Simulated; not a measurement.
## Where the states of LaPd3 lie

```cif
data_structure
_symmetry_space_group_name_H-M 'Pm-3m'
_symmetry_Int_Tables_number 221
_cell_length_a 4.2280
_cell_length_b 4.2280
_cell_length_c 4.2280
_cell_angle_alpha 90.000
_cell_angle_beta 90.000
_cell_angle_gamma 90.000
_cell_volume 75.58
loop_
_atom_site_label
_atom_site_type_symbol
_atom_site_symmetry_multiplicity
_atom_site_Wyckoff_symbol
_atom_site_fract_x
_atom_site_fract_y
_atom_site_fract_z
_atom_site_occupancy
La1 La 1 a 0.00000 0.00000 0.00000 1
Pd1 Pd 3 c 0.00000 0.50000 0.50000 1
```

The runs use the primitive cell with vectors (4.228, 0.000, 0.000), (0.000, 4.228, 0.000), (0.000, 0.000, 4.228) Å, to which the k mesh refers.

The geometry is COD entry 1523422, unchecked; take it as a test cell.

Spin polarisation is left out, and whether a magnetic state lies lower isn't shown here.

Spin–orbit coupling is left out, though it moves levels of the heavy atoms by tenths of an eV or more.

The calculation used DFT, PBEsol, all-electron LAPW, scalar-relativistic.

Settings: a Γ-centred 9×9×9 k mesh, Fermi–Dirac smearing of 0.03 eV, basis error target 1 meV/atom, no spin polarisation.

States per eV and cell, averaged over 0.4 eV, from -5.4 to 2.8 eV, with energies (bin centres) from the Fermi level; empty bins are left out. The partial columns, the largest 4 alone, are projections on Löwdin-orthogonalised atomic shells (those that the program's projection atoms carry: the occupied ones and, for some elements, an empty d or f shell; other empty shells have no column), summed over atoms of an element. Weights on diffuse s and p shells depend on that basis and aren't pure angular character.

| E (eV) | total | Pd 4d | La 5d | La 6s | La 4f |
| --- | --- | --- | --- | --- | --- |
| -5.3 | 0.06 | 0.00 | 0.00 | 0.05 | 0.00 |
| -4.9 | 0.23 | 0.03 | 0.00 | 0.18 | 0.00 |
| -4.5 | 0.72 | 0.31 | 0.09 | 0.28 | 0.00 |
| -4.1 | 3.51 | 2.31 | 0.65 | 0.41 | 0.01 |
| -3.7 | 9.17 | 7.16 | 1.31 | 0.36 | 0.04 |
| -3.3 | 9.86 | 8.39 | 0.79 | 0.38 | 0.08 |
| -2.9 | 9.40 | 8.31 | 0.61 | 0.21 | 0.07 |
| -2.5 | 5.50 | 4.93 | 0.31 | 0.09 | 0.03 |
| -2.1 | 14.53 | 13.37 | 0.67 | 0.09 | 0.11 |
| -1.7 | 12.58 | 11.00 | 0.78 | 0.17 | 0.17 |
| -1.3 | 7.64 | 6.80 | 0.38 | 0.08 | 0.09 |
| -0.9 | 3.91 | 3.52 | 0.15 | 0.05 | 0.03 |
| -0.5 | 4.20 | 3.34 | 0.39 | 0.31 | 0.03 |
| -0.1 | 1.33 | 0.33 | 0.47 | 0.29 | 0.04 |
| 0.3 | 0.91 | 0.12 | 0.36 | 0.24 | 0.04 |
| 0.7 | 0.58 | 0.07 | 0.22 | 0.14 | 0.04 |
| 1.1 | 0.39 | 0.04 | 0.13 | 0.08 | 0.03 |
| 1.5 | 0.25 | 0.03 | 0.07 | 0.05 | 0.03 |
| 1.9 | 2.87 | 0.53 | 0.99 | 0.03 | 0.19 |
| 2.3 | 6.61 | 1.19 | 3.40 | 0.11 | 0.61 |
| 2.7 | 6.13 | 0.73 | 2.91 | 0.07 | 1.47 |

(1) Which of the resolved shells contributes most within 0.3 eV of the Fermi level?

(2) Where is the centre of the filled Pd 4d states between -14 eV and the top of the filled states?

Answers

(1) La 5d, with 36 % of all states there; La 6s follows with 23 %.

(2) -2.32 eV from the Fermi level.

Cost: the run behind this (4 atoms in its input) needed 38 s of wall time on one thread of Intel Xeon 6975P-C (Granite Rapids), with a peak memory of 0.57 GiB. The command was `dft run input.yaml --threads 1 --pin off --max-ram 4096MiB --backend cpu --events-out ev --progress --plain --runs-dir out`. The host was shared, so the time is rough. The program was a development build.
